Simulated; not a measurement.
# SnP (I4mm): reference runs

How does SnP come out in PBE? The cell is run as given and disturbed.

Everything below comes from runs of the program. Logs are shortened: lines on timing, memory, paths and dates and some standing lists are left out, and cuts for length are marked.

### 1 The structure

It takes space group I4mm (No. 107, tetragonal). The conventional cell has a = 3.841 Å, b = 3.841 Å, c = 6.070 Å, α = 90.00°, β = 90.00°, γ = 90.00°. Sn (site symmetry 4mm) is surrounded by 5 P at 2.61 to 2.75 Å. P (site symmetry 4mm) has 5 Sn at 2.61 to 2.75 Å as nearest neighbours.

The cell comes from a database or a generator and needn't be the stable form of this composition.

### 2 Single point, PBE

The input, input.yaml:

```yaml
crystal:
  lattice:
    - [-1.9203422812, 1.9203422812, 3.0350411077]
    - [1.9203422812, -1.9203422812, 3.0350411077]
    - [1.9203422812, 1.9203422812, -3.0350411077]
  atoms:
    - { symbol: Sn, position: [0.0006089, 0.0006089, 0.0] }
    - { symbol: P, position: [0.5713921, 0.5713921, 0.0] }
kpoints:
  mp_grid: { grid: [10, 10, 10] }
scf:
  occupations: { method: fermi_dirac, width: 0.05 }
hamiltonian:
  xc: pbe
  pseudopotentials: { kind: all_electron, lapw: { basis_error: 0.001 } }
output:
  forces: true
  stress: true
  eigenvalues: true
  populations: true
```

Potentials or basis: all-electron LAPW, scalar-relativistic.

Launch:

```
$ dft run input.yaml --threads 1 --pin off --max-ram 2560MiB --backend cpu --events-out ev --progress --plain --runs-dir out
```

The log of the run:

```text
Warning: RAYON_NUM_THREADS=1 ignored (pool sized by the plan → 1); use --threads N
Sn: projections on atomic orbitals take those of the free atom 1s2 2s2 2p6 3s2 3p6 3d10 4s2 4p6 4d10 5s2 5p2, of charge +0.00 (hamiltonian.pseudopotentials.projection_atoms)
P: projections on atomic orbitals take those of the free atom 1s2 2s2 2p6 3s2 3p3, of charge +0.00 (hamiltonian.pseudopotentials.projection_atoms)
LAPW: plane waves up to 7.713 Å⁻¹, error target 1.0e-3 eV per atom; small_component_spin mean_spin; P in spheres of 1.134 Å, 13 of its electrons in bands, Dirac shells []; Sn in spheres of 1.472 Å, 22 of its electrons in bands, Dirac shells [] (how accurate: hamiltonian.pseudopotentials.lapw.basis_error, Limitations)
Engine: dft, x86_64-unknown-linux-gnu
Pseudopotentials: kind: all_electron
Pseudopotential: Sn, LAPW, valence charge 22, lapw/all_electron/scalar/gaussian/Sn, Koelling and Harmon's equation, gaussian nucleus
Pseudopotential: P, LAPW, valence charge 13, lapw/all_electron/scalar/gaussian/P, Koelling and Harmon's equation, gaussian nucleus
Functional definition: PBE
  parameter kappa = 0.804
  parameter beta = 0.06672455060314922
  exchange = pbe_x(kappa = kappa, mu = beta*pi^2/3)
  correlation = pbe_c(beta = beta)
Crystal: 2 atoms, lattice volume = 44.769 Å³
Basis set: ecut = 226.65929105045615 eV, 339 PW (Γ), exchange–correlation at level 2
Bands: 22, of which v1, the nominal top of the filled ones, is band 18 counted from 1 (17 counted from 0)
Symmetry: 8 space group operations
Space group: I4mm (ITA 107), of the structure as read, at distance tolerance 3.6e-5 Å
k-points: 102 of 1000 (time reversal used)
Non-local potential: Sn, projectors of the file, none
Non-local potential: P, projectors of the file, none
Initial density: superposition of atomic densities (chi_scale 0.1, normalization cell, long waves kept (reshape's long-wave potential 0.00 eV rms))
Initial wavefunctions: plane waves of lowest kinetic energy (no species holds an atomic orbital)
Functional: x = pbe(κ = 0.804, μ = 0.2195149727645171), c = pbe(β = 0.06672455060314922)
iter 1 solved again at ethr=1.88e-3 eV; its pass at ethr=1.00e-1 eV (dr2=6.58e-1 eV) is discarded
SCF iter   1: F=—  HF=-177398.658038 eV  |F-HF|=—  |Δ(HF+E_count)|=         —  Δρ=2.86e-2  dr2=6.60e-1  ethr=1.88e-3  ⟨swp⟩=2.0  Hψ=14812  notcnv=0
preconditioner: auto → Kerker (q_TF=auto, 2.619 Å⁻¹)  [metal: Δε(μ)=0.009 eV  Ē_g=17.922 eV  σ=0.050 eV  W_gap=0.05  n_scr=14 (ndim 8)  ℏωp=24.2 eV  f_vac=0.000  D(μ)=0.48/eV (n_scr^D=0)]
SCF iter   2: F=—  HF=-177398.497267 eV  |F-HF|=—  |Δ(HF+E_count)|=   1.61e-1  Δρ=1.67e-2  dr2=2.12e-1  ethr=1.88e-3  ⟨swp⟩=2.0  Hψ=6533  notcnv=0
SCF iter   3: F=—  HF=-177398.460624 eV  |F-HF|=—  |Δ(HF+E_count)|=   3.66e-2  Δρ=7.38e-3  dr2=4.15e-2  ethr=6.05e-4  ⟨swp⟩=2.0  Hψ=6534  notcnv=0
iter 4 solved again at ethr=5.17e-6 eV; its pass at ethr=1.19e-4 eV (dr2=1.81e-3 eV) is discarded
SCF iter   4: F=—  HF=-177398.460424 eV  |F-HF|=—  |Δ(HF+E_count)|=         —  Δρ=1.75e-3  dr2=1.80e-3  ethr=5.17e-6  ⟨swp⟩=2.0  Hψ=11098  notcnv=0
the basis was enlarged: its passes take 59.9 KiB over the memory plan, 1 of 1 planned eigensolver slots
SCF iter   5: F=—  HF=-177398.458541 eV  |F-HF|=—  |Δ(HF+E_count)|=   1.88e-3  Δρ=6.99e-4  dr2=2.44e-4  ethr=5.14e-6  ⟨swp⟩=2.0  Hψ=6100  notcnv=0
SCF iter   6: F=—  HF=-177398.458762 eV  |F-HF|=—  |Δ(HF+E_count)|=   2.21e-4  Δρ=2.86e-4  dr2=5.10e-5  ethr=6.97e-7  ⟨swp⟩=3.0  Hψ=6434  notcnv=0
SCF iter   7: F=—  HF=-177398.458811 eV  |F-HF|=—  |Δ(HF+E_count)|=   4.87e-5  Δρ=7.63e-5  dr2=5.00e-6  ethr=1.46e-7  ⟨swp⟩=3.0  Hψ=6570  notcnv=0
SCF iter   8: F=—  HF=-177398.458812 eV  |F-HF|=—  |Δ(HF+E_count)|=   1.09e-6  Δρ=3.11e-5  dr2=7.49e-7  ethr=1.43e-8  ⟨swp⟩=3.0  Hψ=6416  notcnv=0
SCF iter   9: F=—  HF=-177398.458812 eV  |F-HF|=—  |Δ(HF+E_count)|=   2.43e-7  Δρ=1.36e-5  dr2=1.02e-7  ethr=2.14e-9  ⟨swp⟩=2.0  Hψ=6099  notcnv=0
SCF iter  10: F=-177398.458812 eV  HF=-177398.458812 eV  |F-HF|=4.22e-9  |Δ(HF+E_count)|=   3.75e-9  Δρ=3.84e-6  dr2=5.47e-9  ethr=2.92e-10  ⟨swp⟩=2.3  Hψ=6134  notcnv=0
SCF 1 converged in 10 iterations: F = -177398.458812 eV  dr2 = 5.47e-9
SCF converged after 10 iterations
Free energy (F): -177398.458812 eV
Harris-Foulkes:  -177398.458812 eV  (|F-HF|=4.22e-9)
Internal energy: -177398.455217 eV  (E = F + TS)
E sigma→0 (E₀):  -177398.457014 eV
Entropy (-TS):   -0.003595 eV (-1.797 meV/atom)
Fermi energy:    12.038904 eV
--- Per-component energies (eV) ---
  E_band       = -1667.470319
  E_kinetic    = 186126.154727
  E_xc         = -5129.442298
  E_electrostatic = -358395.167646  (all electrons and nuclei)
  E_smearing   = -0.003595  (= −TS)
  E_closure    = 0.000000  (closes the sum)
  E_atoms      = -177389.234610  (free atoms, spherical and without spin; not in F)
  Σ components = -177398.458812   (vs F -177398.458812, Δ=0.00e0)
  Basis errors (estimates in eV, not in F): energy 4.3e-4 per atom: plane waves 3.8e-4 (2.1e-4 summed), levels above the bands 4.1e-58, relativity 2.9e-8, radial functions 4.7e-5, core shells 9.1e-9; eigenvalues (radial functions only) 9.6e-7; not estimated: angular momenta, meshes, grids; target (lapw.basis_error) 1.0e-3; muffin-tin radii P 1.134 Å, Sn 1.472 Å
--- Forces (eV/Å), atoms counted from 1 ---
  atom   1  Sn     0.00000000     0.00000000     0.12534733
  atom   2  P     -0.00000000    -0.00000000    -0.12534677
  max |Σ_I F_I| component: 5.57e-7 eV/Å
--- Stress (GPa, compression-positive) ---
        1.528294      -0.000000       0.000000
       -0.000000       1.528294      -0.000000
        0.000000      -0.000000       1.343593
  P = ⅓ Tr σ = 1.4667 GPa (14.667 kbar)
--- Band table (eV; the first three rows and the last of 102) ---
  k-point 0: bands = ["-156.5211", "-117.5702", "-107.0128", "-107.0128", "-106.9919", "-73.3589", "-73.3589", "-73.3568", "-9.6259", "-9.6184", "-9.6058", "-9.5958", "-9.5958", "-1.0829", "9.9956", "10.4733", "10.4733", "10.9358", "15.8109", "16.6675", "16.6675", "17.1989"]
  k-point 1: bands = ["-156.5211", "-117.5702", "-107.0129", "-107.0128", "-106.9919", "-73.3589", "-73.3589", "-73.3568", "-9.6240", "-9.6127", "-9.6094", "-9.5976", "-9.5933", "-0.9025", "8.5306", "10.1369", "10.6305", "12.2370", "15.5835", "16.1281", "16.3481", "17.6912"]
  k-point 2: bands = ["-156.5211", "-117.5702", "-107.0128", "-107.0128", "-106.9919", "-73.3590", "-73.3590", "-73.3569", "-9.6266", "-9.6131", "-9.6030", "-9.5968", "-9.5869", "-0.3676", "7.2419", "9.4050", "9.9012", "12.8793", "15.1150", "15.2544", "16.2249", "18.5269"]
  k-point 101: bands = ["-156.5211", "-117.5702", "-107.0128", "-107.0128", "-106.9919", "-73.3590", "-73.3590", "-73.3570", "-9.6613", "-9.6292", "-9.5960", "-9.5647", "-9.5647", "1.2307", "4.9052", "8.6803", "8.8544", "8.8544", "14.8401", "19.8210", "19.8867", "19.8867"]
--- Löwdin populations: 2 sites ---
  site symbol       q [e]
     0     Sn     49.6596
     1      P     15.2747
  spilling = 0.001010 (of n_electrons = 65.000000)
```

It took 34 s on 1 thread of Intel Xeon Platinum 8488C (Sapphire Rapids), shared host; peak memory 0.4 GiB.

Results:

| Property | Result |
| --- | --- |
| Free energy | -177398.4588 eV |
| Pressure | 1.5 GPa |
| Largest force | 0.125 eV/Å |
| Band gap on the k mesh | none (metal or under the smearing width) |
| Loewdin charges | Sn +0.34; P -0.27 e |

Forces in eV/Å, atoms in the order of the input:
```
Sn   0.000  0.000  0.125
P    0.000  0.000 -0.125
```

Stress tensor (GPa, compression positive):
```
1.53 0.00 0.00
0.00 1.53 0.00
0.00 0.00 1.34
```

Levels at points of the mesh, in eV from the Fermi level:
```
              k point  band 15  band 16  band 17  band 18  band 19  band 20  band 21  band 22
   (0.00, 0.00, 0.00)    -2.04    -1.57    -1.57    -1.10     3.77     4.63     4.63     5.16
  (0.00, 0.00, -0.50)    -5.98    -5.70    -4.03    -2.90     1.81     6.20     8.51     9.31
  (0.00, -0.50, 0.00)    -8.49    -2.04    -0.85     0.62     1.79     2.10     2.83     8.98
(-0.50, -0.50, -0.50)    -7.13    -3.36    -3.18    -3.18     2.80     7.78     7.85     7.85
```

### 3 Single point, PBE (atoms moved at random, drawn with an rms of 0.05 Å)

input.yaml, as its differences from that of step 2:

```diff
@@ -6,4 +6,4 @@
   atoms:
-    - { symbol: Sn, position: [0.0006089, 0.0006089, 0.0] }
-    - { symbol: P, position: [0.5713921, 0.5713921, 0.0] }
+    - { symbol: Sn, position: [-0.011475, 0.012582, 0.001285] }
+    - { symbol: P, position: [0.577524, 0.566863, -0.009886] }
 kpoints:
```

Potentials or basis: all-electron LAPW, scalar-relativistic.

Launch:

```
$ dft run input.yaml --threads 1 --pin off --max-ram 2560MiB --backend cpu --events-out ev --progress --plain --runs-dir out
```

The log of the run:

```text
Warning: RAYON_NUM_THREADS=1 ignored (pool sized by the plan → 1); use --threads N
Sn: projections on atomic orbitals take those of the free atom 1s2 2s2 2p6 3s2 3p6 3d10 4s2 4p6 4d10 5s2 5p2, of charge +0.00 (hamiltonian.pseudopotentials.projection_atoms)
P: projections on atomic orbitals take those of the free atom 1s2 2s2 2p6 3s2 3p3, of charge +0.00 (hamiltonian.pseudopotentials.projection_atoms)
LAPW: plane waves up to 7.864 Å⁻¹, error target 1.0e-3 eV per atom; small_component_spin mean_spin; P in spheres of 1.119 Å, 13 of its electrons in bands, Dirac shells []; Sn in spheres of 1.449 Å, 22 of its electrons in bands, Dirac shells [] (how accurate: hamiltonian.pseudopotentials.lapw.basis_error, Limitations)
[... 9 set-up lines as earlier in the session ...]
Crystal: 2 atoms, lattice volume = 44.769 Å³
Basis set: ecut = 235.60299750719082 eV, 371 PW (Γ), FFT grids on a1+a3, a2+a3, a3, exchange–correlation at level 2
Bands: 22, of which v1, the nominal top of the filled ones, is band 18 counted from 1 (17 counted from 0)
Symmetry: 1 space group operations
Space group: P1 (ITA 1), of the structure as read, at distance tolerance 3.6e-5 Å
k-points: 504 of 1000 (time reversal used)
[... 5 set-up lines as earlier in the session ...]
iter 1 solved again at ethr=1.92e-3 eV; its pass at ethr=1.00e-1 eV (dr2=6.72e-1 eV) is discarded
SCF iter   1: F=—  HF=-177398.632918 eV  |F-HF|=—  |Δ(HF+E_count)|=         —  Δρ=2.90e-2  dr2=6.73e-1  ethr=1.92e-3  ⟨swp⟩=2.0  Hψ=73345  notcnv=0
preconditioner: auto → Kerker (q_TF=auto, 2.619 Å⁻¹)  [metal: Δε(μ)=0.004 eV  Ē_g=17.942 eV  σ=0.050 eV  W_gap=0.02  n_scr=14 (ndim 8)  ℏωp=24.2 eV  f_vac=0.000  D(μ)=0.48/eV (n_scr^D=0)]
SCF iter   2: F=—  HF=-177398.473012 eV  |F-HF|=—  |Δ(HF+E_count)|=   1.60e-1  Δρ=1.71e-2  dr2=2.19e-1  ethr=1.92e-3  ⟨swp⟩=2.0  Hψ=32257  notcnv=0
SCF iter   3: F=—  HF=-177398.434033 eV  |F-HF|=—  |Δ(HF+E_count)|=   3.90e-2  Δρ=7.33e-3  dr2=4.04e-2  ethr=6.27e-4  ⟨swp⟩=2.0  Hψ=32258  notcnv=0
iter 4 solved again at ethr=5.23e-6 eV; its pass at ethr=1.15e-4 eV (dr2=1.83e-3 eV) is discarded
SCF iter   4: F=—  HF=-177398.433640 eV  |F-HF|=—  |Δ(HF+E_count)|=         —  Δρ=1.77e-3  dr2=1.82e-3  ethr=5.23e-6  ⟨swp⟩=2.0  Hψ=54768  notcnv=0
the basis was enlarged: its passes take 117.6 KiB over the memory plan, 1 of 1 planned eigensolver slots
SCF iter   5: F=—  HF=-177398.431764 eV  |F-HF|=—  |Δ(HF+E_count)|=   1.88e-3  Δρ=7.23e-4  dr2=2.71e-4  ethr=5.19e-6  ⟨swp⟩=2.0  Hψ=30073  notcnv=0
SCF iter   6: F=—  HF=-177398.432000 eV  |F-HF|=—  |Δ(HF+E_count)|=   2.35e-4  Δρ=2.86e-4  dr2=5.32e-5  ethr=7.73e-7  ⟨swp⟩=3.0  Hψ=31892  notcnv=0
SCF iter   7: F=—  HF=-177398.432045 eV  |F-HF|=—  |Δ(HF+E_count)|=   4.52e-5  Δρ=7.66e-5  dr2=5.09e-6  ethr=1.52e-7  ⟨swp⟩=3.0  Hψ=32411  notcnv=0
SCF iter   8: F=—  HF=-177398.432045 eV  |F-HF|=—  |Δ(HF+E_count)|=   6.29e-7  Δρ=3.07e-5  dr2=7.11e-7  ethr=1.45e-8  ⟨swp⟩=3.0  Hψ=31434  notcnv=0
SCF iter   9: F=-177398.432045 eV  HF=-177398.432045 eV  |F-HF|=4.91e-8  |Δ(HF+E_count)|=   2.19e-7  Δρ=1.30e-5  dr2=9.24e-8  ethr=2.03e-9  ⟨swp⟩=2.0  Hψ=30072  notcnv=0
SCF 1 converged in 9 iterations: F = -177398.432045 eV  dr2 = 9.24e-8
SCF converged after 9 iterations
Free energy (F): -177398.432045 eV
Harris-Foulkes:  -177398.432045 eV  (|F-HF|=4.91e-8)
Internal energy: -177398.428230 eV  (E = F + TS)
E sigma→0 (E₀):  -177398.430138 eV
Entropy (-TS):   -0.003815 eV (-1.907 meV/atom)
Fermi energy:    12.068298 eV
--- Per-component energies (eV) ---
  E_band       = -1667.568111
  E_kinetic    = 186126.699276
  E_xc         = -5129.539764
  E_electrostatic = -358395.587742  (all electrons and nuclei)
  E_smearing   = -0.003815  (= −TS)
  E_closure    = 0.000000  (closes the sum)
  E_atoms      = -177389.234610  (free atoms, spherical and without spin; not in F)
  Σ components = -177398.432045   (vs F -177398.432045, Δ=0.00e0)
  Basis errors (estimates in eV, not in F): energy 4.3e-4 per atom: plane waves 3.9e-4 (2.2e-4 summed), levels above the bands 3.6e-58, relativity 2.6e-8, radial functions 3.5e-5, core shells 1.5e-8; eigenvalues (radial functions only) 9.4e-7; not estimated: angular momenta, meshes, grids; target (lapw.basis_error) 1.0e-3; muffin-tin radii P 1.119 Å, Sn 1.449 Å
--- Forces (eV/Å), atoms counted from 1 ---
  atom   1  Sn    -0.31224793     0.16732368     0.36240094
  atom   2  P      0.31224702    -0.16732353    -0.36239542
  max |Σ_I F_I| component: 5.52e-6 eV/Å
--- Stress (GPa, compression-positive) ---
        1.695710      -0.541191      -0.239418
       -0.541191       1.709566       0.113838
       -0.239418       0.113838       3.024489
  P = ⅓ Tr σ = 2.1433 GPa (21.433 kbar)
--- Band table (eV; the first three rows and the last of 504) ---
  k-point 0: bands = ["-156.5255", "-117.5640", "-107.0163", "-107.0161", "-106.9971", "-73.3572", "-73.3546", "-73.3453", "-9.6260", "-9.6162", "-9.6033", "-9.5921", "-9.5914", "-1.1125", "10.0150", "10.4514", "10.5209", "10.8998", "15.7474", "16.4361", "16.5777", "17.2630"]
  k-point 1: bands = ["-156.5255", "-117.5640", "-107.0163", "-107.0161", "-106.9971", "-73.3572", "-73.3546", "-73.3453", "-9.6240", "-9.6110", "-9.6067", "-9.5938", "-9.5889", "-0.9329", "8.5692", "10.1271", "10.5697", "12.2601", "15.4635", "16.0462", "16.3431", "17.7291"]
  k-point 2: bands = ["-156.5255", "-117.5640", "-107.0163", "-107.0161", "-106.9971", "-73.3573", "-73.3547", "-73.3454", "-9.6250", "-9.6128", "-9.5996", "-9.5943", "-9.5820", "-0.4015", "7.2811", "9.4098", "9.8151", "12.8954", "15.0589", "15.1436", "16.3706", "18.5831"]
  k-point 503: bands = ["-156.5255", "-117.5640", "-107.0163", "-107.0161", "-106.9970", "-73.3573", "-73.3546", "-73.3454", "-9.6616", "-9.6267", "-9.5933", "-9.5605", "-9.5599", "1.2341", "4.7353", "8.7809", "8.8602", "8.9066", "14.7961", "19.8434", "19.9233", "19.9736"]
--- Löwdin populations: 2 sites ---
  site symbol       q [e]
     0     Sn     49.6633
     1      P     15.2701
  spilling = 0.001025 (of n_electrons = 65.000000)
```

populations.tsv:

```text
# site	symbol	l	j	q
# orbitals = lowdin
# n_electrons = 65.000000
# spilling = 0.001025
# projection_atom_Sn: 1s2 2s2 2p6 3s2 3p6 3d10 4s2 4p6 4d10 5s2 5p2
# projection_atom_P: 1s2 2s2 2p6 3s2 3p3
0	Sn	0_1S	-	1.999999
0	Sn	0_2S	-	1.999971
0	Sn	0_3S	-	1.999551
0	Sn	0_4S	-	1.993590
0	Sn	0_5S	-	1.525626
0	Sn	1_2P	-	6.000000
0	Sn	1_3P	-	5.999968
0	Sn	1_4P	-	5.996104
0	Sn	1_5P	-	2.154279
0	Sn	2_3D	-	9.999999
0	Sn	2_4D	-	9.994206
1	P	0_1S	-	1.999906
1	P	0_2S	-	1.992893
1	P	0_3S	-	1.610673
1	P	1_2P	-	5.998787
1	P	1_3P	-	3.667833
```

It took 2.5 min on 1 thread of Intel Xeon Platinum 8488C (Sapphire Rapids), shared host; peak memory 0.95 GiB.

What came out:

```
Free energy            : -177398.4320 eV
Pressure               : 2.1 GPa
Largest force          : 0.507 eV/Å
Band gap on the k mesh : none (metal or under the smearing width)
Loewdin charges        : Sn +0.34; P -0.27 e
```

Forces on the atoms (eV/Å):
```
Sn  -0.312  0.167  0.362
P    0.312 -0.167 -0.362
```

Stress tensor (GPa, compression positive):
```
 1.70 -0.54 -0.24
-0.54  1.71  0.11
-0.24  0.11  3.02
```
